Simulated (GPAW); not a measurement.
A run of GPAW 26.7.0 is set up as follows.

Contents of run.py:

```python
from ase import Atoms
from ase.dft.bandgap import bandgap
from ase.io import write
from ase.units import GPa
from gpaw import GPAW, PW

atoms = Atoms(['Cu', 'Cu', 'Cl', 'Cl'],
              cell=[[3.91, 0.0, 0.0],
                    [-1.955, 3.3861593288, 0.0],
                    [0.0, 0.0, 6.42]],
              scaled_positions=[[0.6666666667, 0.3333333333, 0.5],
                                [0.3333333333, 0.6666666667, 0.0],
                                [0.6666666667, 0.3333333333, 0.885],
                                [0.3333333333, 0.6666666667, 0.385]],
              pbc=True)

calc = GPAW(mode=PW(600),
            xc='LDA',
            kpts={'size': (6, 6, 4), 'gamma': True},
            occupations={'name': 'fermi-dirac', 'width': 0.05},
            nbands=34,
            convergence={'density': 1e-05, 'energy': 1e-05},
            maxiter=150,
            txt='gpaw.txt')
atoms.calc = calc
energy = atoms.get_potential_energy()
forces = atoms.get_forces()
stress = atoms.get_stress()
calc.write('gs.gpw')
write('result.traj', atoms)
print(f'Energy: {energy:.6f} eV')
print('Forces (eV/A):')
print(forces.round(4))
print('Stress (GPa):', (stress / GPa).round(3))
print('Fermi level:', round(calc.get_fermi_level(), 4), 'eV')
print(f'Gap: {bandgap(calc)[0]:.4f} eV, direct: {bandgap(calc, direct=True)[0]:.4f} eV')

path = atoms.cell.bandpath('GMKGALHA,LM,KH', npoints=60, eps=1e-4)
bs_calc = calc.fixed_density(kpts=path, symmetry='off', nbands=52,
                             convergence={'bands': 'CBM+6.0', 'eigenstates': 1e-6}, txt='bands.txt')
bs = bs_calc.band_structure()
bs.write('bs.json')
print(f'Gap on the path: {bandgap(bs_calc)[0]:.4f} eV')
```

Potentials or basis: the program's PAW data sets (release 1.2.1) made for this functional, pw.

Run with:

```console
$ OMP_NUM_THREADS=1 python run.py
```

Estimate the band gap along the path.

0.30 eV, direct.

What does it give for the band gap on the k mesh?

0.30 eV, direct.

Predict the largest force.

0.019 eV/Å.

Predict the pressure.

-8.3 GPa.

Levels at the corners of the path, in eV from the valence-band top:
```csv
point,band 16,band 17,band 18,band 19,band 20,band 21
Γ,-0.23,0.00,0.00,0.30,2.41,6.36
M,-1.03,-0.60,-0.58,3.09,3.77,4.64
K,-1.00,-0.80,-0.80,4.36,4.36,4.59
Γ,-0.23,0.00,0.00,0.30,2.41,6.36
A,-0.23,-0.23,-0.23,1.91,1.91,5.60
L,-0.81,-0.79,-0.79,3.14,3.14,5.05
H,-1.09,-0.77,-0.77,4.10,4.10,5.59
A,-0.23,-0.23,-0.23,1.91,1.91,5.60
L,-0.81,-0.79,-0.79,3.14,3.14,5.05
M,-1.03,-0.60,-0.58,3.09,3.77,4.64
K,-1.00,-0.80,-0.80,4.36,4.36,4.59
H,-1.09,-0.77,-0.77,4.10,4.10,5.59
```

Caveat: with these Cu and Au data sets, volumes or pressures lay over 1.5 % or 2 GPa off other programs in two to four cells of ten. A hybrid or GW would open this gap; LDA tends to underestimate it.

The LDA band structure behind this (4 atoms in its input) took 1.9 min of wall time on one thread of Arm Neoverse V2. The host was shared with other jobs.
